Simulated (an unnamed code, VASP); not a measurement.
One calculation of CaF2, two programs

File INCAR:

```
SYSTEM = CaF2
  PREC = Accurate
  ENCUT = 520
  EDIFF = 1E-7
  ISMEAR = -1
  SIGMA = 0.05
  LREAL = .FALSE.
  LASPH = .TRUE.
  NELM = 60
  ALGO = Normal
  ISIF = 2
  LWAVE = .FALSE.
  LCHARG = .FALSE.
  GGA = PE
  NBANDS = 19
```

The input KPOINTS:

```
Automatic mesh
0
G
  7 7 9
  0 0 0
```

POSCAR

```
CaF2
1.0
    3.7495730000      0.0000000000      0.0000000000
    0.0000000000      3.7495730000      0.0000000000
    0.0000000000      0.0000000000      3.0228940000
Ca F
1 2
Direct
   -0.0023300000      0.0067720000      0.5121790000
    0.4975010000     -0.0106470000      0.0099140000
    0.0119460000      0.5057260000      0.0002840000
```

input.yaml

```yaml
crystal:
  lattice:
    - [3.749573, 0.0, 0.0]
    - [0.0, 3.749573, 0.0]
    - [0.0, 0.0, 3.022894]
  atoms:
    - { symbol: Ca, position: [-0.00233, 0.006772, 0.512179] }
    - { symbol: F, position: [0.497501, -0.010647, 0.009914] }
    - { symbol: F, position: [0.011946, 0.505726, 0.000284] }
hamiltonian:
  xc: pbe
  pseudopotentials: { kind: paw }
kpoints:
  mp_grid: { grid: [7, 7, 9] }
scf:
  occupations: { method: fermi_dirac, width: 0.05 }
output:
  forces: true
  stress: true
  eigenvalues: true
  write_density: true
  write_potential: true
  elf: true
  volumetric_format: npy
```

Change from the starting cell: atoms moved at random, drawn with an rms of 0.05 Å.

Alike in both runs: task single point; functional PBE; k mesh 7 × 7 × 9; occupations fermi-dirac, width 0.05 eV; no spin polarisation.

```csv
,VASP,unnamed code
version,VASP 6.6.1,unnamed code
potentials or method,"VASP PAW PBE potentials, release 64 (Ca_sv, F)",unnamed-code PAW
plane-wave cutoff (eV),520,420
valence electrons in the cell,24,24
```

```tsv
	VASP	unnamed code	unnamed code less VASP
gap on the k mesh at the Fermi level (eV)	5.20	5.21	+0.013
least direct gap on the mesh (eV)	5.73	5.74	+0.012
pressure (GPa)	0.0	-0.1	-0.17
largest component of the traceless stress (GPa)	0.12	0.12	-0.003
rms of the force components (eV/Å)	0.140	0.140	-0.0002
```

Atom by atom the forces differ by 0.003 eV/Å (rms over components).

Caveats: an odd mesh through Γ misses points on the zone boundary, where band edges often lie (VASP); odd divisions of the mesh miss points on the zone boundary, where band edges often lie, so the gap on the mesh can be too wide (unnamed code); the pressure holds a Pulay correction of +0.6 GPa for the finite cutoff (unnamed code).

How long it took:

- unnamed code: 6.8 s of wall time on 2 threads of an Intel Xeon 6975P-C (Granite Rapids), started by `dft run input.yaml --threads 2 --pin off --max-ram 5120MiB --backend cpu --events-out ev --progress --plain --runs-dir out`.

Each time is that of a single run on a shared host, so it is rough. A run may also have computed things that aren't shown. The unnamed code was a development build. These times show the scale of the cost.
